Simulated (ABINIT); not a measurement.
TiO:

```
CELL_PARAMETERS angstrom
3.03100 0.00000 0.00000
-1.51550 2.62492 0.00000
0.00000 0.00000 3.23770
ATOMIC_POSITIONS crystal
Ti 0.66667 0.33333 0.00000
O 0.00000 0.00000 0.50000
```

* Program: ABINIT 10.8.3 (patched build)
* Task: relaxation of cell and atoms
* Functional: LDA
* Potentials or basis: PseudoDojo NC SR LDA v0.4.1 standard
* Cutoff: 1143 eV
* k mesh: 8 × 8 × 6
* Occupations: fermi-dirac, width 0.05 eV
* Spin: no spin polarisation

At the start: pressure -45.3 GPa; volume 12.88 Å³/atom.

**Question.** How do energy, volume and symmetry change on relaxing?

**Answer.** Over 10 steps the energy falls by 771.0 meV/atom and the volume is 9.13 Å³/atom (-29.1 %); space group P-6m2 (No. 187, to 0.05 Å).

Step by step:
```tsv
step	energy change (eV)	largest force (eV/Å)	pressure (GPa)	volume (Å³)
1	0.0000	0.0000	-45.25	25.76
2	-0.9378	0.0000	-36.73	22.35
3	-0.9897	0.0000	70.09	15.42
4	-1.5034	0.0000	-12.20	19.14
5	-1.5400	0.0000	-2.75	18.44
6	-1.5419	0.0000	0.30	18.24
7	-1.5419	0.0000	0.09	18.25
8	-1.5419	0.0000	-0.03	18.26
9	-1.5419	0.0000	-0.01	18.26
10	-1.5419	0.0000	0.00	18.26
```

Final structure:
```xyz
2
Lattice="2.7634 0.0000 0.0000 -1.3817 2.3932 0.0000 0.0000 0.0000 2.7611" Properties=species:S:1:pos:R:3 pbc="T T T"
Ti    1.3817    0.7977    0.0000
O     0.0000    0.0000    1.3806
```

Caveat: the volume moved by over 15 %; the volume moved by -29 % from the deposited cell, more than functionals usually miss.

Time and hardware: the LDA cell relaxation behind this (2 atoms in its input) took 6.3 min of wall time on one thread of Arm Neoverse V2. Command: `abinit run.abi > log 2>&1`. The host was shared with other jobs.
